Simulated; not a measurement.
SiO$_{2}$: H interstitial

All numbers below come from DFT PBE, scalar-relativistic, plane waves, PAW. Run with 420 eV cutoff, 2×2×2 k-mesh, shifted by half a step, Gaussian smearing of 0.01 eV, collinear spin in charge 0 alone.

Host crystal, relaxed:

```xyz
9
Lattice="5.0184 0.0000 0.0000 -2.5092 4.3461 0.0000 0.0000 0.0000 5.5095" Properties=species:S:1:pos:R:3 pbc="T T T"
Si   -1.1954    2.0706    1.8365
Si    1.3138    2.2755    0.0000
Si    2.3909    0.0000    3.6730
O    -1.0720    3.2333    2.9695
O     0.8269    3.6578    4.8060
O     0.2451    1.8010    1.1330
O     1.4372    1.1128    4.3765
O     2.7543    2.5450    0.7035
O     3.3362    0.6883    2.5400
```

Supercell of 27 atoms, rows in host cell vectors: 1 0 -1; -1 -1 -1; 0 1 -1. Atoms relax at the host's cell from a start displaced at random by 0.06 Å near the defect, so other minima may exist. The cell is small, so energies carry finite-size errors of tenths of an eV. The host's Kohn–Sham gap is 5.68 eV. Atoms are taken from and returned to the elements' standard states. Charged cells are corrected for image charges with the computed static dielectric tensor (mean 4.6) and aligned with the host's potential at far atoms (alignment terms reach 0.10 eV). No band-filling term is added, and the Fermi level counts from the host's valence band top.

Defect: H interstitial set at (0.000, 0.333, 0.833) of the host cell. In charges +1, -1 some atom moved by up to 1.5 Å, so the relaxed defect can differ in kind from the start. Before relaxation its nearest neighbours are 2 O at 2.31 Å, 2 O at 2.35 Å, 2 O at 2.42 Å, 2 Si at 2.48 Å.

| charge | E_f at the valence band top (eV) | over the neutral state (eV) | moment (μB) | largest move (Å) | atoms near the site |
| --- | --- | --- | --- | --- | --- |
| +1 | -1.70 | -4.37 | 0.00 | 1.54 | 1 O at 1.01 Å |
| 0 | 2.67 | 0.00 | 1.00 | 0.10 | 2 O at 2.38 Å, 2 O at 2.42 Å, 1 O at 2.44 Å, 1 O at 2.45 Å, 1 Si at 2.50 Å, 1 Si at 2.52 Å, 1 O at 2.74 Å, 1 O at 2.79 Å |
| -1 | 5.94 | 3.27 | 0.00 | 0.68 | 1 Si at 1.52 Å |

Among the charges computed the stable one is +1 at the valence band top, changing to -1 at 3.82 eV. Other sites of the defect weren't tried.

Cost: 7 of the runs behind this (inputs of 2 to 28 atoms) needed 1.4 s to 2.3 min of wall time each (median 39 s), on 1 to 4 threads of Arm Neoverse V1 or Arm Neoverse V2 (where recorded). Among them: PBE single point (27 atoms), 2.4 s on 4 threads; PBE relaxation (3 runs, 28 atoms), 1.7 to 2.3 min each on 4 threads. Launch command of the longest: `dft run input.yaml --threads 4 --pin off --max-ram 10240MiB --backend cpu --events-out ev --progress --plain --runs-dir out`. This isn't a like-for-like benchmark. Some machines were shared with other jobs. The program was a development build.
